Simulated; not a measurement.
# Energy ranking of VSe2 structures

Theory: DFT PBE, scalar-relativistic, plane waves, PAW. Settings: cutoff 420 eV, Γ-centred meshes no coarser than 0.19 Å⁻¹ for metals and 0.3 Å⁻¹ for insulators (2π included), Gaussian smearing.

These are static lattice energies at zero pressure. Larger cells and other orderings weren't all tried, so the list isn't exhaustive. For metals, differences of a few meV/atom aren't resolved. Weakly bound directions are ill-defined at this level, which has no dispersion term (VSe2 P6_3/mmc, VSe2 P-3m1). Magnetic atoms first started from parallel or listed moments, and other orders weren't tried. The functional can misorder magnetic and non-magnetic phases.

```json
{"#": "1", "started from": "2H molybdenite type", "space group": "P6_3/mmc (No. 194)", "atoms": "6", "V (Å³/atom)": "23.1", "ΔE (meV/atom)": "0", "gap on mesh (eV)": "0.00", "net m per atom / largest site m (μB)": "0.33 / 0.91"}
{"#": "2", "started from": "database cell", "space group": "P-3m1 (No. 164)", "atoms": "3", "V (Å³/atom)": "22.8", "ΔE (meV/atom)": "15", "gap on mesh (eV)": "0.00", "net m per atom / largest site m (μB)": "0.20 / 0.60"}
{"#": "3", "started from": "AlB2 type, changed", "space group": "P6/mmm (No. 191)", "atoms": "3", "V (Å³/atom)": "19.6", "ΔE (meV/atom)": "1244", "gap on mesh (eV)": "0.00", "net m per atom / largest site m (μB)": "0.90 / 2.73"}
{"#": "4", "started from": "cubic Laves (C15) type", "space group": "Fd-3m (No. 227)", "atoms": "6", "V (Å³/atom)": "21.4", "ΔE (meV/atom)": "1650", "gap on mesh (eV)": "0.00", "net m per atom / largest site m (μB)": "1.19 / 3.30"}
```

The lowest structure: Space group P6_3/mmc (No. 194), hexagonal, a = 3.341 Å, c = 14.318 Å. V is coordinated by 6 Se at 2.50 Å; Se has 3 V at 2.50 Å. Its energy against the elements is -0.71 eV/atom. The zero of energy is the lowest elemental structures computed at the same level; no fitted shifts are applied.

```xyz
6
Lattice="3.3406 0.0000 0.0000 -1.6703 2.8930 0.0000 0.0000 0.0000 14.3183" Properties=species:S:1:pos:R:3 pbc="T T T"
V     0.0000    1.9287    3.5796
V     1.6703    0.9643   10.7387
Se    0.0000    1.9287    9.1413
Se    1.6703    0.9643    1.9821
Se    0.0000    1.9287   12.3362
Se    1.6703    0.9643    5.1770
```

The second: Space group P-3m1 (No. 164), trigonal, a = 3.344 Å, c = 7.063 Å. Around V lie 6 Se at 2.49 Å; around Se lie 3 V at 2.49 Å.

Timing: 8 of the runs behind this took 4.7 s to 7.3 min of wall time each (median 99 s), on 1 to 2 threads of various AMD EPYC, Arm Neoverse and Intel Xeon processors (where recorded). Launch command of the longest: `dft run input.yaml --threads 1 --pin off --max-ram 2560MiB --backend cpu --events-out ev --progress --plain --runs-dir out`. Some hosts were shared with other jobs. The program was a development build.
